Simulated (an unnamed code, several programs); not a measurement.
KCNS (Ima2) from a database of computed structures, relaxed with r2SCAN in the unnamed code (plane waves, PAW): space group Ima2 (No. 46), orthorhombic; a = 7.763 Å, b = 6.861 Å, c = 6.597 Å in the conventional setting, 21.96 Å³ an atom. K is surrounded by 4 N at 2.95–3.42 Å and 4 S at 3.27 Å; C is surrounded by 1 N at 1.18 Å and 1 S at 1.64 Å; S is surrounded by 1 C at 1.64 Å and 4 K at 3.27 Å; N is surrounded by 1 C at 1.18 Å and 4 K at 2.95–3.42 Å. The cell was then scaled with its shape and fractional coordinates held, which makes it stiffer than a relaxed compression. (Simulation; spin polarisation is off.)

```csv
V (Å³/atom),E (meV/atom)
20.642,17.20
21.960,0.00
22.619,3.76
23.277,14.26
```

(1) Pass a cubic E = c₀ + c₁u + c₂u² + c₃u³, with u = V − 22.125 Å³, through these points.

(2) Where is the minimum, and what bulk modulus follows?

(3) Predict the energy and the pressure at the withheld volume, 21.301 Å³.

Answers

(1) c₀ = 0.25, c₁ = +2.952, c₂ = 8.741, c₃ = -0.6462 (meV and Å³).

(2) dE/du = 0 at u = -0.166, so V₀ = 21.96 Å³. B = V₀ d²E/dV² = 21.96 × (2c₂ + 6c₃u) = 21.96 × 18.125 = 398 meV/Å³, and 1 meV/Å³ is 0.16022 GPa: 64 GPa. A third-order Birch-Murnaghan fit to all five points gives 21.96 Å³ and 63 GPa.

(3) With u = -0.824: E ≈ 4.11 meV and P = −dE/dV ≈ +2.05 GPa. The run gives 4.06 meV and, from its stress, +2.04 GPa.

Cost: 5 of the runs behind this (r2SCAN single point; inputs of 8 atoms) took 9.6 to 10 s of wall time each (median 9.8 s), on 2 threads of Arm Neoverse V2. Launch command: `dft run input.yaml --threads 2 --pin off --max-ram 3686MiB --backend cpu --events-out ev --progress --plain --runs-dir out`. The hosts were shared with other jobs. The unnamed code was a development build.
